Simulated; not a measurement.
A first try at a check of forces and pressure against finite differences of Si (distorted cell), using the program's Python interface.

The script, `fdcheck.py`:
```python
"""Do the forces of Si match the slope of the free energy, distorted."""

import logging
import sys

import dft as az
import numpy as np

logging.basicConfig(stream=sys.stdout, format="%(name)s: %(message)s")
log = logging.getLogger("dft_job")
log.setLevel(logging.INFO)

VECTORS = np.array([
    [0.02197, 2.71109, 2.71281],
    [2.67654, 0.0503, 2.68448],
    [2.73234, 2.73856, -0.0055],
])
SITES = [
    ("Si", [0.76557, 0.71207, 0.75856]),
    ("Si", [0.50109, 0.49095, 0.52121]),
]


def make_crystal(cell):
    crystal = az.Crystal(lattice=az.Lattice.of(cell))
    for symbol, position in SITES:
        crystal = crystal.atom(symbol, position)
    return crystal

def solve(crystal):
    return (
        crystal.calculation()
        .occupations("Fixed")
        .basis(540, xc_grid=2)
        .kpoints(4, 4, 4)
        .scf(tolerance=1e-09)
        .forces()
        .stress()
        .run(threads=1)
    ).report


centre = solve(make_crystal(VECTORS))
start = make_crystal(VECTORS)
# move one atom both ways along a Cartesian axis
log.info(f"force on atom 1 along z: analytic {centre['forces_ev_ang'][1][2]:.4f} eV/A")
for h in (0.004, 0.016):
    shift = np.eye(3)[2] * h @ np.linalg.inv(VECTORS)
    plus, minus = (solve(start.move(1, to=np.array(SITES[1][1]) + sign * shift))["lagrangian_ev"] for sign in (1, -1))
    log.info(f"  step {h} A: numerical {-(plus - minus) / (2 * h):.4f} eV/A")
# P = -dF/dV; the difference feels the change of the plane-wave count with the cell
volume = abs(np.linalg.det(VECTORS))
larger, smaller = (solve(make_crystal(VECTORS * (1 + sign * 0.005) ** (1 / 3)))["lagrangian_ev"] for sign in (1, -1))
numerical = -(larger - smaller) / (0.01 * volume) * 160.21766
log.info(f"pressure: analytic {np.trace(centre['stress_gpa']) / 3:.3f}, numerical {numerical:.3f} GPa")
```

Running `python fdcheck.py` prints:
```text
DeckWarning: output.stress: scf.convergence.dr2_threshold = 1e-9 eV is looser than the 2e-10 eV advised for a printed stress (1e-10 eV for each atom of the cell: 2). What an SCF threshold leaves in a stress goes as its square root, and in the free energy as the threshold itself, and one threshold admits the most on a small cell: of the crystals measured, under no hybrid functional and no lock of the moments, on runs that ended without the residual-converged pass, on stresses that held no [...]
RunWarning: iter 1: σ=0 fill of 4 bands saw a band overlap (occupied 7.0223 eV > unoccupied 6.7704 eV) — on an unconverged iterate often a transient of an unconverged empty band; one that stands at the close is told there (band_overlap_at_count); if the run fails to converge, the spectrum is likely genuinely metallic at σ=0 — use a smearing of finite width or the tetrahedron method (which not every kind of run takes: see the entry of scf.occupations.method in the input reference), with at least [...]
RunWarning: the bands overlap at the fill by count (4 filled at each k-point of a channel): the highest filled level, 7.087506 eV at k-index 0, stands 0.2955 eV over the lowest empty one, 6.792014 eV at k-index 9, so that a fill of the lowest levels lies lower and no gap is reported. A metal, or a carrier in a host's bands, wants a smearing of finite width or the tetrahedron method (`scf.occupations.method`). A defect's level that its images broaden is meant whole, and this fill is then the right one; a shifted mesh or single k-points narrow the overlap
dft_job: force on atom 1 along z: analytic -0.2888 eV/A
dft_job:   step 0.004 A: numerical -0.2888 eV/A
dft_job:   step 0.016 A: numerical -0.2887 eV/A
dft_job: pressure: analytic 4.945, numerical 4.947 GPa
```
(Warnings from the package without file and line, shortened, repeats left out.)

No error stopped it. What is wrong with the input all the same?

The fault: fixed occupations, though the bands overlap at this level of theory. The change:

```diff
--- before
+++ after
@@ -32,3 +32,3 @@
         crystal.calculation()
-        .occupations("Fixed")
+        .occupations("fermi_dirac", width=0.05)
         .basis(540, xc_grid=2)
```

With that change:

Running `python fdcheck.py` prints:
```text
DeckWarning: output.stress: scf.convergence.dr2_threshold = 1e-9 eV is looser than the 2e-10 eV advised for a printed stress (1e-10 eV for each atom of the cell: 2). What an SCF threshold leaves in a [...]
dft_job: force on atom 1 along z: analytic -0.1931 eV/A
dft_job:   step 0.004 A: numerical -0.1932 eV/A
dft_job:   step 0.016 A: numerical -0.1936 eV/A
dft_job: pressure: analytic 4.671, numerical 4.673 GPa
```
(Warnings from the package without file and line, shortened.)

What to keep in mind:
- For a metal this mesh is far too coarse, so the numbers only illustrate the procedure.
- Of the deposited cell: the entry's cell lengths or inner coordinates differ somewhat from later room-temperature determinations.
- Pressure is positive in compression.
- No functional is typed, so the default, PBE, holds.
- The cell is a database structure, distorted on purpose.
- The central difference errs as the square of the step, so the shorter step is the fairer test; what remains comes from the finite grid and the SCF threshold.
- The whole script took 7.1 s on 1 thread of Arm Neoverse V2 (shared host), peak memory 0.37 GiB.
